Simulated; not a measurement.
HgO (I4/mmm): electronic heat capacity and spin susceptibility from the density of states

All numbers below come from an electronic-structure code, DFT PBE+D3(BJ), scalar-relativistic, plane waves, PAW.

Settings: cutoff 420 eV, Γ-centred mesh 18×18×18 on the computed 2-atom cell, Gaussian smearing of 0.10 eV; no spin polarisation.

Relaxed cell: I4/mmm, a = 3.417 Å, b = 3.417 Å, c = 4.981 Å, α = 90.00°, β = 90.00°, γ = 90.00°, 2 atoms in the primitive cell. This rock-salt form isn't the usual stable structure of the compound.

The density of states at the Fermi level is 0.568 states/eV in the cell of 2 atoms (1 formula unit; both spins, tetrahedra on a 27×27×27 mesh).

What Sommerfeld coefficient and Pauli susceptibility does this give?

Per formula unit N(E_F) = 0.568 states/eV. γ = (π²/3) k_B² N(E_F) N_A = 2.357 mJ/(mol K²) per state/eV, so γ = 1.3 mJ/(mol K²), a mole of formula units. χ_P = μ_B² N(E_F) N_A = 3.23×10⁻⁵ emu/mol per state/eV gives 1.8×10⁻⁵ emu/mol. This is the bare band result: a measured γ of the same phase is as a rule larger by a factor 1 + λ from phonons and spin fluctuations, the spin part of χ is larger by the Stoner factor, and a measured χ also holds orbital and core terms. N(E_F) at one energy is sensitive to the mesh where the density of states has sharp peaks.

Spin-orbit coupling is left out, which matters for the bands of heavy elements.

Cost: 1 run of about 2.1 core-minutes, on Arm Neoverse V2 (shared hosts).